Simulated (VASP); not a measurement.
Write the native input for VASP 6.6.1 that does the following.

```yaml
Task: electric field gradients
Functional: LDA
Potentials_or_basis: VASP PAW LDA potentials, release 64 (Nb_sv, Pd)
Cutoff: 520 eV
k_mesh: 12 × 12 × 12
Occupations: fermi-dirac, width 0.05 eV
Spin: no spin polarisation
Dipole_correction: no
Further_INCAR_settings: ALGO = Fast; EDIFF = 1e-08; NBANDS = 30
```

The structure of NbPd3 lies in POSCAR:

```
NbPd3
1.0
   -1.9582704613      1.9582704613      4.0180308886
    1.9582704613     -1.9582704613      4.0180308886
    1.9582704613      1.9582704613     -4.0180308886
Nb Pd
1 3
Direct
    0.0000000000      0.0000000000      0.0000000000
    0.5000000000      0.5000000000      0.0000000000
    0.7500000000      0.2500000000      0.5000000000
    0.2500000000      0.7500000000      0.5000000000
```

The cell comes from a database or a generator and needn't be the stable form of this composition.

The input as run:

INCAR

```
ALGO = Fast
EDIFF = 1E-8
ENCUT = 520
ISIF = 2
ISMEAR = -1
LASPH = T
LCHARG = F
LEFG = T
LREAL = F
LWAVE = F
NBANDS = 30
NELM = 100
PREC = Accurate
SIGMA = 0.05
```

KPOINTS

```
k-points
0
Gamma
  12 12 12
```

Potentials or basis: VASP PAW LDA potentials, release 64 (Nb_sv, Pd).

Command:

```bash
$ cat potpaw_LDA.64/Nb_sv/POTCAR potpaw_LDA.64/Pd/POTCAR > POTCAR
$ mpirun -np 1 vasp_std > vasp.out
```

Results of the run:

```yaml
Pressure: -11.0 GPa
Band_gap_on_the_k_mesh: none (metal or under the smearing width)
```

Run time: 8.6 min on 1 thread of Intel(R) Xeon(R) Platinum 8488C (Sapphire Rapids), on a shared host, peak memory 0.37 GiB.
